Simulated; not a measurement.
BaAlGaO4: field gradients at two levels of theory

Cell: a computed structure from the Materials Project (it need not be an observed phase), taken as it stands.

Space group C2 (No. 5); a = 9.2951, b = 5.3053, c = 9.0905 Å, β = 91.00°.

```
site  Wyckoff  site symmetry       x       y       z
  Ba       4c              1  0.4996  0.5033  0.7537
  Al       4c              1  0.6657  0.0116  0.9472
  Ga       4c              1  0.3349  0.0068  0.4476
  O7       4c              1  0.3419  0.0416  0.2461
  O9       2b              2  0.5000  0.8300  0.5000
 O10       4c              1  0.1661  0.8357  0.4839
 O12       2a              2  0.5000  0.1458  0.0000
 O13       4c              1  0.3176  0.6856  0.0111
```

One atom of each set is listed; the run and its k-mesh use a cell of 14 atoms with edges of 5.35, 5.35, 9.09 Å.

First run. The numbers come from a DFT calculation (PBE, plane waves and PAW, scalar-relativistic, 420 eV cutoff, Γ-centred 5×5×3 k-points, Fermi–Dirac smearing 0.02 eV).

| site | V_zz (10²¹ V/m²) | η |
| --- | --- | --- |
| Ba | -12.94 | 0.36 |
| Al | 0.90 | 0.40 |
| Ga | 1.69 | 0.16 |
| O7 | 5.91 | 0.05 |
| O9 | 7.28 | 0.64 |
| O10 | 7.31 | 0.60 |
| O12 | 3.28 | 0.49 |
| O13 | 3.26 | 0.25 |

Second run. The same atoms and settings, except that the functional is r2SCAN and the cutoff is 500 eV.

Task: Given the first result, estimate the second.

Result: 

```
site    V_zz     η  change of V_zz
  Ba  -13.47  0.37           -0.53
  Al    0.88  0.40           -0.02
  Ga    1.77  0.16           +0.08
  O7    5.72  0.05           -0.19
  O9    7.20  0.62           -0.08
 O10    7.16  0.58           -0.15
 O12    3.17  0.52           -0.11
 O13    3.13  0.24           -0.13
```

The largest change of V_zz is on Ba, from -12.94 to -13.47. In per cent, |V_zz| changes by +4 on Ba, -2 on Al, +5 on Ga, -4 to -1 on O (all sites that start above 0.5).

Without spin–orbit coupling (the program notes it for Ba) the gradients can shift by some per cent, and by up to a factor of two, as the program warns.
For the second run: The largest force is 0.3 eV/Å, so the atoms aren't at the calculated equilibrium and relaxing them would move these values. With these PAW files V_zz is typically within 2 to 3 % of all-electron values, but misses above 10 % occur on Al.

Of two timed runs behind this (inputs of 14 atoms), the shorter took 21 s of wall time and the longer 49 s, on one thread of AMD EPYC 9R45 (Zen 5). Launch command: `dft run input.yaml --threads 1 --pin off --max-ram 2560MiB --backend cpu --events-out ev --progress --plain --runs-dir out`. The hosts were shared, and the program was a development build.
